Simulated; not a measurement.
## AlP: Cu on an Al site

These are results of an electronic-structure code, DFT PBE, scalar-relativistic, plane waves, PAW, not measurements. Settings: 420 eV cutoff, 2×2×2 k-mesh, shifted by half a step, Gaussian smearing of 0.01 eV, collinear spin.

Host crystal, relaxed:

```
CELL_PARAMETERS angstrom
0.00000 2.75367 2.75367
2.75367 0.00000 2.75367
2.75367 2.75367 0.00000
ATOMIC_POSITIONS crystal
Al 0.00000 0.00000 0.00000
P 0.75000 0.75000 0.75000
```

Supercell of 32 atoms, rows in host cell vectors: 1 1 1; 1 -3 1; 1 1 -3. Atoms relax at the host's cell, keeping the symmetry that the supercell leaves at the site. The cell is small, so energies carry finite-size errors of tenths of an eV. The host's Kohn–Sham gap is 1.63 eV. Atoms are taken from and returned to the elements' standard states. Charged cells are corrected for image charges with the computed static dielectric tensor (mean 10.4) and aligned with the host's potential at far atoms (alignment terms reach 0.08 eV; the program doubts the alignment in some charges, where it is up to 0.08 eV). No band-filling term is added, and the Fermi level counts from the host's valence band top.

Defect: Cu on an Al site at (0.000, 0.000, 0.000) of the host cell.

(1) What is the formation energy of the neutral defect?

(2) Does the neutral defect carry a moment, and how do its surroundings relax?

(3) Charges +1, 0, -1 were computed. Which is stable where in the gap?

Answers

(1) 2.91 eV.

(2) It changes the cell's moment by 2.00 μB. The nearest neighbours before are 4 P at 2.38 Å; after relaxation the atoms near the site are 4 P at 2.34 Å; the largest move is 0.05 Å.

(3) Among the charges computed the stable one is 0 at the valence band top, changing to -1 at 0.43 eV. In charge +1 the extra carrier would gain by moving to a band edge of the host, so it isn't bound in the gap. In charge 0, -1 the cell has partly filled bands: a level of the defect may be part filled, the carrier may sit in the host's bands, or levels may cross between the k points, so transitions that involve it are doubtful. Levels between neighbouring charges: (+1/0) -0.14 eV, (0/-1) 0.43 eV.

Run times: 7 of the runs behind this needed 1.9 to 32 s of wall time each (median 5.6 s), on 1 to 4 threads of Arm Neoverse V1 or Intel Xeon Platinum 8488C (Sapphire Rapids), where recorded. For example: PBE single point, 3.9 s on 4 threads; PBE relaxation (3 runs), 28 to 32 s each on 4 threads. Launch command of the longest: `dft run input.yaml --threads 4 --pin off --max-ram 6144MiB --backend cpu --events-out ev --progress --plain --runs-dir out`. This isn't a like-for-like benchmark. Some machines were shared, and the program was a development build.
